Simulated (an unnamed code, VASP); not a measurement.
This is a calculation of Sb for VASP 6.6.1.

Contents of POSCAR:

```
Sb
1.0
    3.1600000000      0.0000000000      0.0000000000
    0.0000000000      3.1600000000      0.0000000000
    0.0000000000      0.0000000000      3.1600000000
Sb
1
Direct
    0.0000000000      0.0000000000      0.0000000000
```

INCAR.step1

```
PREC     = Accurate       # precision mode
ENCUT    = 520            # plane-wave cutoff, eV
EDIFF    = 1E-5           # SCF threshold, eV
ISMEAR   = -1             # smearing method
SIGMA    = 0.05           # smearing width, eV
LREAL    = False          # projectors in reciprocal space
LASPH    = True           # aspherical terms in the spheres
NELM     = 80             # most SCF steps
ALGO     = Normal         # electronic algorithm
ISIF     = 2              # what is computed and relaxed
LWAVE    = True           # write WAVECAR
LCHARG   = False          # write CHGCAR
NBANDS   = 8              # bands
GGA      = PE             # functional
```

The input INCAR.step2:

```
PREC     = Accurate       # precision mode
ENCUT    = 520            # plane-wave cutoff, eV
EDIFF    = 1E-6           # SCF threshold, eV
ISMEAR   = -1             # smearing method
SIGMA    = 0.05           # smearing width, eV
LREAL    = False          # projectors in reciprocal space
LASPH    = True           # aspherical terms in the spheres
NELM     = 80             # most SCF steps
ALGO     = Normal         # electronic algorithm
ISIF     = 2              # what is computed and relaxed
LWAVE    = False          # write WAVECAR
LCHARG   = False          # write CHGCAR
GGA      = PE             # functional
LHFCALC  = True           # exact exchange
AEXX     = 1.0            # exact-exchange fraction
ALDAC    = 0.0          
AGGAC    = 0.0          
PRECFOCK = Normal       
NBANDS   = 8              # bands
ISTART   = 1
```

Contents of KPOINTS:

```
regular mesh
0
Gamma
  4 4 4
```

Potentials or basis: VASP PAW PBE potentials, release 64 (Sb).

Run with:

```bash
$ cat potpaw_PBE.64/Sb/POTCAR > POTCAR
$ cp INCAR.step1 INCAR
$ mpirun -np 1 vasp_std > vasp.out
$ cp INCAR.step2 INCAR
$ mpirun -np 1 vasp_std > vasp.out
```

Translate it to the unnamed code. Potentials there: unnamed-code PAW.

As run (the cutoff follows the program's own potentials):

File input:

```
crystal:
  lattice:
    - [3.16, 0.0, 0.0]
    - [0.0, 3.16, 0.0]
    - [0.0, 0.0, 3.16]
  atoms:
    - { symbol: Sb, position: [0.0, 0.0, 0.0] }
hamiltonian:
  xc: hf
  pseudopotentials: { kind: paw }
kpoints:
  mp_grid: { grid: [4, 4, 4] }
scf:
  occupations: { method: fermi_dirac, width: 0.05 }
output:
  forces: true
  stress: true
  eigenvalues: true
```

Both were run:

|  | VASP | unnamed code | unnamed code less VASP |
| --- | --- | --- | --- |
| gap on the k mesh at the Fermi level (eV) | none | none | - |
| pressure (GPa) | -40.0 | -4.0 | +35.98 |

A gap of «none» marks a metal or a gap that the smearing closes. One of these differences is far larger than is usual between the two programs; its cause wasn't traced. The two sets of potentials don't hold the same shells in valence.

Caveats: the k mesh is coarse (spacing up to 0.50 Å⁻¹), so the values aren't converged, least of all with exact exchange; the cell as given lies far from equilibrium (VASP); so large a pressure means that the cell lies far from this level's equilibrium, or that cutoff or potentials fall short (VASP); the potentials were made for another functional, which shifts forces and pressure (VASP); the PAW data sets come from PBE, with cores solved anew for the run's functional, which leaves a small shift of forces and pressure (unnamed code); the thresholds are loose for stress (unnamed code). Spin-orbit coupling is left out, which matters for the levels of Sb.

Run times:

|  | VASP | unnamed code |
| --- | --- | --- |
| wall time | not given | 16 s |
| run on | 1 core | 2 threads |
| processor | Intel Xeon Platinum 8259CL (Skylake/Cascade Lake) | AMD EPYC 7R13 (Zen 3) |
| GPUs | none | 1 NVIDIA H100 GPU |
| launch command | `mpirun -np 1 vasp_std > vasp.out` | not recorded |

Each time is that of a single run on a host shared with other jobs, which can slow it. A run may also have computed things that aren't shown. The unnamed code was a development build. These times show the scale of the cost.
